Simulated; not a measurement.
**ZrSiTe: LAPW beside PAW**

Aim: solve ZrSiTe at one geometry with all-electron LAPW, frozen-core PAW and all-electron PAW on datasets made for the crystal, and see where they agree.

Program: an electronic-structure code. Level of theory: DFT PBE, scalar-relativistic. These are calculated values, not measurements.

### Step 1. Starting point

It takes space group P4/nmm (No. 129, tetragonal). The conventional cell has a = 3.697 Å, b = 3.697 Å, c = 9.508 Å, α = 90.00°, β = 90.00°, γ = 90.00°. Zr (site symmetry 4mm) is surrounded by 4 Si at 2.82 Å and 4 Te at 2.92 Å. Si (site symmetry -4m2) has 4 Si at 2.61 Å and 4 Zr at 2.82 Å as nearest neighbours. Around Te (site symmetry 4mm) lie 4 Zr at 2.92 Å.

Structure file:

```
CELL_PARAMETERS angstrom
3.69740 0.00000 0.00000
0.00000 3.69740 0.00000
0.00000 0.00000 9.50800
ATOMIC_POSITIONS crystal
Zr 0.50000 0.00000 0.72380
Zr 0.00000 0.50000 0.27620
Si 0.00000 0.00000 0.50000
Si 0.50000 0.50000 0.50000
Te 0.50000 0.00000 0.13990
Te 0.00000 0.50000 0.86010
```

The cell is a measured one (Crystallography Open Database entry 2009556); the temperature and pressure of the measurement aren't taken into account, and nothing was relaxed.

Atoms are numbered in the order of the input: Zr1, Zr2, Si3, Si4, Te5, Te6.

### Step 2. All-electron LAPW

Input file input.yaml:

```yaml
crystal:
  lattice:
    - [3.6974, 0.0, 0.0]
    - [0.0, 3.6974, 0.0]
    - [0.0, 0.0, 9.508]
  atoms:
    - { symbol: Zr, position: [0.5, 0.0, 0.7238] }
    - { symbol: Zr, position: [0.0, 0.5, 0.2762] }
    - { symbol: Si, position: [0.0, 0.0, 0.5] }
    - { symbol: Si, position: [0.5, 0.5, 0.5] }
    - { symbol: Te, position: [0.5, 0.0, 0.1399] }
    - { symbol: Te, position: [0.0, 0.5, 0.8601] }
kpoints:
  mp_grid: { grid: [9, 9, 4] }
  band_path:
    path:
      - [0.0, 0.0, 0.0]
      - [0.0, 0.5, 0.0]
      - [0.5, 0.5, 0.0]
      - [0.0, 0.0, 0.0]
      - [0.0, 0.0, 0.5]
      - [0.0, 0.5, 0.5]
      - [0.5, 0.5, 0.5]
      - [0.0, 0.0, 0.5]
      - [0.0, 0.5, 0.0]
    npoints: 8
scf:
  occupations: { method: fermi_dirac, width: 0.08 }
hamiltonian:
  xc: pbe
  pseudopotentials: { kind: all_electron, lapw: { basis_error: 0.001 } }
output:
  forces: true
  stress: true
  eigenvalues: true
  fatbands: true
  populations: true
  dos: { projected: true, de: 0.2, e_range: [-14, 8] }
```

What it wrote:

```text
Zr: projections on atomic orbitals take those of the free atom 1s2 2s2 2p6 3s2 3p6 3d10 4s2 4p6 4d2 5s2, of charge +0.00 (hamiltonian.pseudopotentials.projection_atoms)
Si: projections on atomic orbitals take those of the free atom 1s2 2s2 2p6 3s2 3p2, of charge +0.00 (hamiltonian.pseudopotentials.projection_atoms)
Te: projections on atomic orbitals take those of the free atom 1s2 2s2 2p6 3s2 3p6 3d10 4s2 4p6 4d10 5s2 5p4, of charge +0.00 (hamiltonian.pseudopotentials.projection_atoms)
LAPW: plane waves up to 7.450 Å⁻¹, error target 1.0e-3 eV per atom; small_component_spin mean_spin; Si in spheres of 1.307 Å, 12 of its electrons in bands, Dirac shells []; Zr in spheres of 1.431 Å, 28 of its electrons in bands, Dirac shells []; Te in spheres of 1.487 Å, 24 of its electrons in bands, Dirac shells []
Engine: dft
Pseudopotentials: kind: all_electron
Pseudopotential: Zr, LAPW, valence charge 28, Koelling and Harmon's equation, gaussian nucleus
Pseudopotential: Si, LAPW, valence charge 12, Koelling and Harmon's equation, gaussian nucleus
Pseudopotential: Te, LAPW, valence charge 24, Koelling and Harmon's equation, gaussian nucleus
Functional definition: PBE
  parameter kappa = 0.804
  parameter beta = 0.06672455060314922
  exchange = pbe_x(kappa = kappa, mu = beta*pi^2/3)
  correlation = pbe_c(beta = beta)
Crystal: 6 atoms, lattice volume = 129.982 Å³
Basis set: ecut = 211.4808544818991 eV, 899 PW (Γ), exchange–correlation at level 2
Bands: 77, of which v1, the nominal top of the filled ones, is band 64 counted from 1 (63 counted from 0)
Symmetry: 16 space group operations
Space group: P4/nmm (ITA 129), of the structure as read, at distance tolerance 5.1e-5 Å
k-points: 45 of 324
Non-local potential: Zr, projectors of the file, none
Non-local potential: Si, projectors of the file, none
Non-local potential: Te, projectors of the file, none
Initial density: superposition of atomic densities (chi_scale 0.1, normalization cell, long waves kept (reshape's long-wave potential 0.84 eV rms))
Initial wavefunctions: plane waves of lowest kinetic energy (no species holds an atomic orbital)
Functional: x = pbe(κ = 0.804, μ = 0.2195149727645171), c = pbe(β = 0.06672455060314922)
iter 1 solved again at ethr=5.87e-3 eV; its pass at ethr=1.00e-1 eV (dr2=7.52e0 eV) is discarded
SCF iter   1: F=—  HF=-581413.347504 eV  |F-HF|=—  |Δ(HF+E_count)|=         —  Δρ=2.56e-2  dr2=7.53e0  ethr=5.87e-3  ⟨swp⟩=2.0  Hψ=21934  notcnv=0
preconditioner: auto → Kerker (q_TF=auto, 2.721 Å⁻¹)  [metal: Δε(μ)=0.061 eV  Ē_g=8.067 eV  σ=0.080 eV  W_gap=0.18  n_scr=48 (ndim 8)  ℏωp=17.2 eV  f_vac=0.000  D(μ)=1.43/eV (n_scr^D=4)]
SCF iter   2: F=—  HF=-581412.904984 eV  |F-HF|=—  |Δ(HF+E_count)|=   4.43e-1  Δρ=1.82e-2  dr2=4.37e0  ethr=5.87e-3  ⟨swp⟩=2.0  Hψ=10358  notcnv=0
SCF iter   3: F=—  HF=-581412.498503 eV  |F-HF|=—  |Δ(HF+E_count)|=   4.06e-1  Δρ=7.52e-3  dr2=1.02e0  ethr=3.41e-3  ⟨swp⟩=2.0  Hψ=9529  notcnv=0
iter 4 solved again at ethr=5.62e-5 eV; its pass at ethr=7.98e-4 eV (dr2=7.19e-2 eV) is discarded
SCF iter   4: F=—  HF=-581412.369868 eV  |F-HF|=—  |Δ(HF+E_count)|=   1.29e-1  Δρ=4.08e-3  dr2=7.18e-2  ethr=5.62e-5  ⟨swp⟩=2.0  Hψ=17874  notcnv=0
SCF iter   5: F=—  HF=-581412.353258 eV  |F-HF|=—  |Δ(HF+E_count)|=         —  Δρ=2.28e-3  dr2=1.19e-2  ethr=5.61e-5  ⟨swp⟩=2.0  Hψ=10243  notcnv=0
the basis was enlarged: its passes take 626.1 KiB over the memory plan, 2 of 2 planned eigensolver slots
SCF iter   6: F=—  HF=-581412.353844 eV  |F-HF|=—  |Δ(HF+E_count)|=   5.86e-4  Δρ=1.13e-3  dr2=4.49e-3  ethr=9.32e-6  ⟨swp⟩=2.0  Hψ=10243  notcnv=0
SCF iter   7: F=—  HF=-581412.354016 eV  |F-HF|=—  |Δ(HF+E_count)|=   1.72e-4  Δρ=4.67e-4  dr2=5.59e-4  ethr=3.51e-6  ⟨swp⟩=2.0  Hψ=10243  notcnv=0
SCF iter   8: F=—  HF=-581412.353987 eV  |F-HF|=—  |Δ(HF+E_count)|=   2.91e-5  Δρ=1.42e-4  dr2=3.03e-5  ethr=4.36e-7  ⟨swp⟩=2.7  Hψ=10289  notcnv=0
SCF iter   9: F=—  HF=-581412.353997 eV  |F-HF|=—  |Δ(HF+E_count)|=   9.76e-6  Δρ=7.51e-5  dr2=1.44e-5  ethr=2.37e-8  ⟨swp⟩=3.0  Hψ=10382  notcnv=0
SCF iter  10: F=—  HF=-581412.353998 eV  |F-HF|=—  |Δ(HF+E_count)|=   1.54e-6  Δρ=1.93e-5  dr2=1.15e-6  ethr=1.13e-8  ⟨swp⟩=3.0  Hψ=10459  notcnv=0
SCF iter  11: F=—  HF=-581412.353998 eV  |F-HF|=—  |Δ(HF+E_count)|=   2.86e-8  Δρ=7.90e-6  dr2=1.69e-7  ethr=9.02e-10  ⟨swp⟩=3.0  Hψ=10546  notcnv=0
SCF iter  12: F=-581412.353998 eV  HF=-581412.353998 eV  |F-HF|=1.40e-8  |Δ(HF+E_count)|=   1.59e-8  Δρ=3.78e-6  dr2=3.51e-8  ethr=1.32e-10  ⟨swp⟩=2.0  Hψ=10243  notcnv=0
SCF 1 converged in 12 iterations: F = -581412.353998 eV  dr2 = 3.51e-8
NSCF: frozen V_eff on 65 k-points
SCF converged after 12 iterations
Free energy (F): -581412.353998 eV
Harris-Foulkes:  -581412.353998 eV  (|F-HF|=1.40e-8)
Internal energy: -581412.329566 eV  (E = F + TS)
E sigma→0 (E₀):  -581412.341782 eV
Entropy (-TS):   -0.024432 eV (-4.072 meV/atom)
Fermi energy:    14.249920 eV
--- Per-component energies (eV) ---
  E_band       = -10250.377765
  E_kinetic    = 608644.346224
  E_xc         = -16945.299934
  E_electrostatic = -1173111.375856  (all electrons and nuclei)
  E_smearing   = -0.024432  (= −TS)
  E_closure    = 0.000000  (closes the sum)
  E_atoms      = -581375.808422  (free atoms, spherical and without spin; not in F)
  Σ components = -581412.353998   (vs F -581412.353998, Δ=0.00e0)
  Basis errors (estimates in eV, not in F): energy 2.9e-4 per atom: plane waves 2.2e-4 (1.2e-4 summed), levels above the bands 4.3e-35, relativity 3.0e-8, radial functions 6.5e-5, core shells 3.5e-7; eigenvalues (radial functions only) 1.4e-6; not estimated: angular momenta, meshes, grids; target (lapw.basis_error) 1.0e-3; muffin-tin radii Si 1.307 Å, Zr 1.431 Å, Te 1.487 Å
--- Forces (eV/Å), atoms counted from 1 ---
  atom   1  Zr     0.00000000     0.00000000    -0.11133533
  atom   2  Zr     0.00000000     0.00000000     0.11133533
  atom   3  Si     0.00000000     0.00000000     0.00000000
  atom   4  Si     0.00000000     0.00000000     0.00000000
  atom   5  Te     0.00000000     0.00000000    -0.04713920
  atom   6  Te     0.00000000     0.00000000     0.04713920
  max |Σ_I F_I| component: 2.10e-19 eV/Å
--- Stress (GPa, compression-positive) ---
        1.426546       0.000000       0.000000
        0.000000       1.426546       0.000000
        0.000000       0.000000       1.476184
  P = ⅓ Tr σ = 1.4431 GPa (14.431 kbar)
--- Band table (eV; the first three rows and the last of 45) ---
  k-point 0: bands = ["-297.6613", "-297.6613", "-297.6573", "-297.6573", "-297.6573", "-297.6573", "-154.8207", "-154.8207", "-154.8132", "-154.8132", "-154.8123", "-154.8123", "-154.8111", "-154.8111", "-154.8111", "-154.8111", "-145.0936", "-145.0936", "-119.6442", "-119.6426", "-95.1360", "-95.1360", "-95.1360", "-95.1360", "-95.1343", "-95.1343", "-75.7138", "-75.7138", "-75.7066", "-75.7066", "-75.6329", "-75.6318", "-34.7425", "-34.7422", "-22.4976", "-22.4950", "-22.4897", "-22.4877", "-22.4830", "-22.4830", "-22.4780", "-22.4769", "-22.4769", "-22.4757", "-12.8738", "-12.8565", "-12.7410", "-12.7410", "-12.7396", "-12.7396", "1.5835", "2.6534", "3.5382", "9.5314", "10.0217", "11.2595", "11.7281", "11.7281", "12.4763", "12.8188", "12.8188", "13.2165", "13.2501", "13.2501", "15.2903", "15.4266", "16.0907", "16.2073", "16.4134", "16.4134", "16.6669", "18.0612", "18.6976", "18.6976", "18.8319", "19.2149", "20.3034"]
  k-point 1: bands = ["-297.6613", "-297.6613", "-297.6573", "-297.6573", "-297.6573", "-297.6573", "-154.8207", "-154.8207", "-154.8132", "-154.8132", "-154.8123", "-154.8123", "-154.8111", "-154.8111", "-154.8111", "-154.8111", "-145.0936", "-145.0936", "-119.6442", "-119.6426", "-95.1360", "-95.1360", "-95.1360", "-95.1360", "-95.1343", "-95.1343", "-75.7138", "-75.7138", "-75.7066", "-75.7066", "-75.6329", "-75.6318", "-34.7425", "-34.7422", "-22.4976", "-22.4950", "-22.4898", "-22.4877", "-22.4830", "-22.4830", "-22.4780", "-22.4769", "-22.4769", "-22.4757", "-12.8729", "-12.8575", "-12.7409", "-12.7409", "-12.7397", "-12.7397", "1.6299", "2.5042", "3.6725", "8.9880", "10.8495", "11.2641", "11.7647", "11.7647", "12.4606", "12.6232", "12.6232", "12.8929", "13.4535", "13.4535", "15.3072", "15.3442", "16.0929", "16.2036", "16.2048", "16.3163", "16.3163", "18.5993", "18.7853", "18.7853", "18.8575", "19.3820", "20.2318"]
  k-point 2: bands = ["-297.6613", "-297.6613", "-297.6573", "-297.6573", "-297.6573", "-297.6573", "-154.8207", "-154.8207", "-154.8132", "-154.8132", "-154.8123", "-154.8123", "-154.8111", "-154.8111", "-154.8111", "-154.8111", "-145.0936", "-145.0936", "-119.6442", "-119.6426", "-95.1360", "-95.1360", "-95.1360", "-95.1360", "-95.1343", "-95.1343", "-75.7138", "-75.7138", "-75.7066", "-75.7066", "-75.6329", "-75.6318", "-34.7425", "-34.7422", "-22.4976", "-22.4950", "-22.4898", "-22.4877", "-22.4830", "-22.4830", "-22.4780", "-22.4769", "-22.4769", "-22.4757", "-12.8718", "-12.8585", "-12.7408", "-12.7408", "-12.7398", "-12.7398", "1.6879", "2.3661", "3.7853", "8.7136", "11.2688", "11.8095", "11.8095", "11.9305", "12.0139", "12.4449", "12.4803", "12.4803", "13.5993", "13.5993", "15.3943", "15.4005", "15.7179", "16.0953", "16.2022", "16.2198", "16.2198", "18.6069", "18.8726", "18.8726", "19.1492", "19.7336", "20.4333"]
  k-point 44: bands = ["-297.6613", "-297.6613", "-297.6573", "-297.6573", "-297.6573", "-297.6573", "-154.8207", "-154.8207", "-154.8132", "-154.8132", "-154.8123", "-154.8123", "-154.8111", "-154.8111", "-154.8111", "-154.8111", "-145.0936", "-145.0936", "-119.6434", "-119.6434", "-95.1361", "-95.1361", "-95.1360", "-95.1360", "-95.1343", "-95.1343", "-75.7144", "-75.7142", "-75.7063", "-75.7061", "-75.6324", "-75.6323", "-34.7265", "-34.7265", "-22.5022", "-22.5021", "-22.4872", "-22.4869", "-22.4791", "-22.4791", "-22.4712", "-22.4712", "-22.4702", "-22.4701", "-12.8687", "-12.8677", "-12.8659", "-12.8647", "-12.8202", "-12.8197", "3.5125", "3.5615", "6.9352", "7.4288", "8.8832", "9.4517", "9.4973", "9.6298", "10.5060", "10.5637", "11.7749", "11.8321", "12.4913", "12.6400", "15.2893", "15.3330", "17.2645", "17.2994", "17.6229", "17.9597", "18.3131", "18.4212", "18.4953", "18.5443", "19.3332", "19.4076", "20.1478"]
--- Löwdin populations: 6 sites ---
  site symbol       q [e]
     0     Zr     39.6803
     1     Zr     39.6803
     2     Si     14.1127
     3     Si     14.1127
     4     Te     52.0684
     5     Te     52.0684
  spilling = 0.001307 (of n_electrons = 212.000000)
```

It took 46 s on 2 threads, shared host.

Read from it: pressure 1.44 GPa; no gap; largest force 0.111 eV/Å.

At the corners of the path (eV, zero at the Fermi level):

```tsv
point	band 61	band 62	band 63	band 64	band 65	band 66	band 67
Γ	-1.43	-1.03	-1.00	-1.00	1.04	1.18	1.84
X	-1.86	-1.86	-0.36	-0.36	0.04	0.04	2.74
M	-2.80	-2.80	-1.61	-1.61	2.19	2.19	3.11
Γ	-1.43	-1.03	-1.00	-1.00	1.04	1.18	1.84
Z	-1.77	-1.77	-0.65	-0.65	1.14	1.15	1.47
R	-1.06	-1.06	-0.28	-0.28	0.03	0.03	2.40
A	-2.48	-2.48	-1.62	-1.62	0.97	0.97	3.25
Z	-1.77	-1.77	-0.65	-0.65	1.14	1.15	1.47
X	-1.86	-1.86	-0.36	-0.36	0.04	0.04	2.74
```

States per cell in windows of 1 eV (zero at the Fermi level; grid of 0.20 eV, so sharp peaks spill over the borders):

```tsv
from	to	total	Zr 4d	Te 5p	Si 3p	Si 3s
-10	-9	0.75	0.06	0.01	0.17	0.41
-9	-8	0.66	0.07	0.01	0.19	0.35
-8	-7	0.79	0.10	0.01	0.24	0.40
-7	-6	0.76	0.12	0.01	0.20	0.42
-6	-5	1.04	0.16	0.35	0.27	0.18
-5	-4	3.48	0.55	1.94	0.56	0.12
-4	-3	3.35	0.70	1.60	0.67	0.14
-3	-2	4.60	1.17	1.98	1.11	0.09
-2	-1	5.90	2.21	1.85	1.56	0.06
-1	0	2.26	0.96	0.68	0.48	0.05
0	1	1.67	1.06	0.23	0.24	0.03
1	2	3.15	2.20	0.29	0.20	0.11
2	3	5.98	3.72	0.72	0.68	0.29
3	4	4.99	2.83	0.54	0.40	0.35
4	5	4.65	1.72	0.61	0.87	0.18
```

[end of part 1 of 2]
